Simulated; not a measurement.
Sr3Zr2O7 (I4/mmm) from a database structure was relaxed with 3 functionals in a PAW code, cell and atoms free, the symmetry of the start kept (meshes: PBE 8×8×8, r2SCAN 8×8×8, PBEsol 8×8×8). Spin-unpolarised throughout; all numbers are computed.

The PBE result:
```cif
data_structure
_symmetry_space_group_name_H-M 'I4/mmm'
_symmetry_Int_Tables_number 139
_cell_length_a 4.1661
_cell_length_b 4.1661
_cell_length_c 21.0604
_cell_angle_alpha 90.000
_cell_angle_beta 90.000
_cell_angle_gamma 90.000
_cell_volume 365.54
loop_
_atom_site_label
_atom_site_type_symbol
_atom_site_symmetry_multiplicity
_atom_site_Wyckoff_symbol
_atom_site_fract_x
_atom_site_fract_y
_atom_site_fract_z
_atom_site_occupancy
Sr1 Sr 2 b 0.50000 0.50000 0.00000 1
Sr2 Sr 4 e 0.50000 0.50000 0.18647 1
Zr1 Zr 4 e 0.50000 0.50000 0.39976 1
O1 O 8 g 0.50000 0.00000 0.40153 1
O2 O 4 e 0.50000 0.50000 0.30059 1
O3 O 2 a 0.00000 0.00000 0.00000 1
```

Space group I4/mmm (No. 139), tetragonal; conventional cell a = 4.166 Å, c = 21.060 Å, 15.23 Å³ an atom. Sr has 12 O at 2.94–2.95 Å; Sr has 9 O at 2.40–2.96 Å; Zr has 6 O at 2.08–2.11 Å; O has 2 Zr at 2.08 Å and 4 Sr at 2.79–2.94 Å; O has 1 Zr at 2.09 Å and 5 Sr at 2.40–2.96 Å; O has 2 Zr at 2.11 Å and 4 Sr at 2.95 Å.

Task: Order the functionals by the relaxed volume, smallest first.
A. r2SCAN
B. PBE
C. PBEsol

Result: C (14.73 Å³/atom), A (14.95 Å³/atom), B (15.23 Å³/atom).

Task: What lattice does PBEsol give?

Result: a = 4.122 Å, c = 20.810 Å; the volume differs by -3.3 % from PBE's. Sr is surrounded by 12 O at 2.90–2.91 Å; Sr is surrounded by 9 O at 2.37–2.93 Å; Zr is surrounded by 6 O at 2.06–2.09 Å (further sites aren't listed).

Task: How does the cell change with r2SCAN?

Result: a = 4.138 Å, c = 20.957 Å; the volume differs by -1.8 % from PBE's. Sr has 12 O at 2.92–2.93 Å; Sr has 9 O at 2.40–2.94 Å; Zr has 6 O at 2.07–2.10 Å (further sites aren't listed).

Task: Held at the r2SCAN cell, what mean stress does PBE find, and does its sign point to its own minimum?

Result: Yes. PBE +2.58 GPa, and its relaxed volume is +1.8 % from r2SCAN's. Compression counts positive, so a positive stress asks for a larger cell.

Wall-clock times with 12 atoms in the input: PBE band structure, 9.3 s; PBE relaxation, 22 s; PBEsol relaxation, 25 s; r2SCAN relaxation, 29 s. They ran on one NVIDIA H100 GPU, with 2 threads of AMD EPYC 7R13 (Zen 3). The times give a sense of scale, and aren't a controlled comparison. The hosts were shared, so the times are rough. The program was a development build.
